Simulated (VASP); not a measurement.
Input of a VASP 6.6.1 run:

The input INCAR:

```
PREC = Accurate
ENCUT = 520
EDIFF = 1E-6
ISMEAR = 0
SIGMA = 0.01
LREAL = False
LASPH = True
NELM = 80
ALGO = Normal
ISIF = 2
LWAVE = False
LCHARG = False
GGA = PE
NBANDS = 17
```

KPOINTS

```
Automatic mesh
0
Gamma
  5 5 3
```

POSCAR

```
BaAlSiH
1.0
    4.2953261571      0.0000000000      0.0000000000
   -2.1476630785      3.7199336125      0.0000000000
    0.0000000000      0.0000000000      5.2153992511
Ba Al Si H
1 1 1 1
Direct
    0.0000000000      0.0000000000      0.0004000000
    0.6666666667      0.3333333333      0.4652000000
    0.3333333333      0.6666666667      0.5423000000
    0.6666666667      0.3333333333      0.1349000000
```

Potentials or basis: VASP PAW PBE potentials, release 64 (Ba_sv, Al, Si, H).

Command:

```bash
$ cat potpaw_PBE.64/Ba_sv/POTCAR potpaw_PBE.64/Al/POTCAR potpaw_PBE.64/Si/POTCAR potpaw_PBE.64/H/POTCAR > POTCAR
$ mpirun -np 1 vasp_std > vasp.out
```

(1) What does it give for the pressure?

(2) What does it give for the largest force?

(3) What does it give for the band gap on the k mesh?

## Answers

(1) 1.5 GPa.

(2) 0.093 eV/Å.

(3) 1.13 eV, indirect (least direct gap 1.48 eV).

Caveat: spin-orbit coupling is left out, which moves the levels of the heavy elements; an odd mesh through Γ misses points on the zone boundary, where band edges often lie.

Time and hardware: the PBE single point behind this (4 atoms in its input) needed 16 s of wall time on one MPI rank of Intel Xeon 6975P-C (Granite Rapids). The host was shared, so the time is rough.
